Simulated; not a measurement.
Crystal: WN2.

```
CELL_PARAMETERS angstrom
1.44500 0.83427 5.46667
-1.44500 0.83427 5.46667
0.00000 -1.66854 5.46667
ATOMIC_POSITIONS crystal
W 0.00000 0.00000 0.00000
N 0.82300 0.82300 0.82300
N 0.17700 0.17700 0.17700
```

* Program: an electronic-structure code
* Task: relaxation of cell and atoms
* Functional: PBE
* Dispersion: D4
* Potentials or basis: built-in PAW
* Cutoff: 420 eV (not typed: the program's choice for these potentials)
* k mesh: 11 × 11 × 11
* Occupations: fermi-dirac, width 0.05 eV
* Spin: no spin polarisation

At the start: volume 13.18 Å³/atom.

Where does the relaxation end?

It ends after 17 steps and the volume is 12.32 Å³/atom (-6.6 %); space group R-3m (No. 166, to 0.05 Å).

The path:
| step | energy change (eV) | largest force (eV/Å) | volume (Å³) |
| --- | --- | --- | --- |
| 1 | 0.0000 | 0.3375 | 39.54 |
| 2 | -0.4457 | 1.2144 | 35.08 |
| 3 | -0.9055 | 1.9183 | 30.19 |
| 4 | -1.4141 | 2.7396 | 28.13 |
| 5 | -2.5255 | 3.2919 | 27.03 |
| 6 | -4.1841 | 4.2552 | 27.23 |
| 7 | -5.5544 | 3.6508 | 26.41 |
| 8 | -7.0125 | 2.3935 | 28.84 |
| 9 | -7.7035 | 1.0317 | 32.04 |
| 10 | -7.9068 | 0.0627 | 35.23 |
| 11 | -7.9208 | 0.0781 | 36.53 |
| 12 | -7.9208 | 0.0610 | 37.04 |
| 13 | -7.9206 | 0.0119 | 37.18 |
| 14 | -7.9207 | 0.0002 | 37.16 |
| 15 | -7.9239 | 0.0013 | 37.16 |
| 16 | -7.9249 | 0.0011 | 36.95 |
| 17 | -7.9243 | 0.0012 | 36.95 |

Final structure:
```cif
data_structure
_symmetry_space_group_name_H-M 'P 1'
_symmetry_Int_Tables_number 1
_cell_length_a 5.0294
_cell_length_b 5.0294
_cell_length_c 5.0294
_cell_angle_alpha 34.781
_cell_angle_beta 34.781
_cell_angle_gamma 34.781
_cell_volume 36.95
loop_
_atom_site_label
_atom_site_type_symbol
_atom_site_fract_x
_atom_site_fract_y
_atom_site_fract_z
_atom_site_occupancy
W1 W 0.00000 0.00000 0.00000 1
N1 N 0.74001 0.74001 0.74001 1
N2 N 0.25999 0.25999 0.25999 1
```

Caveat: the plane-wave basis is chosen anew once the cell has moved, so the energies of steps on either side of that aren't comparable; the pressure holds a Pulay correction of +0.5 GPa for the finite cutoff.

A run of the PBE+D4 cell relaxation behind this (3 atoms in its input) took 71 s of wall time on one thread of Intel Xeon at 2.3 GHz, with a peak memory of 0.42 GiB. Launch command: `dft run input.yaml --threads 1 --pin off --max-ram 3584MiB --backend cpu --events-out ev --progress --plain --runs-dir out`. The host was shared with other jobs. The program was a development build.
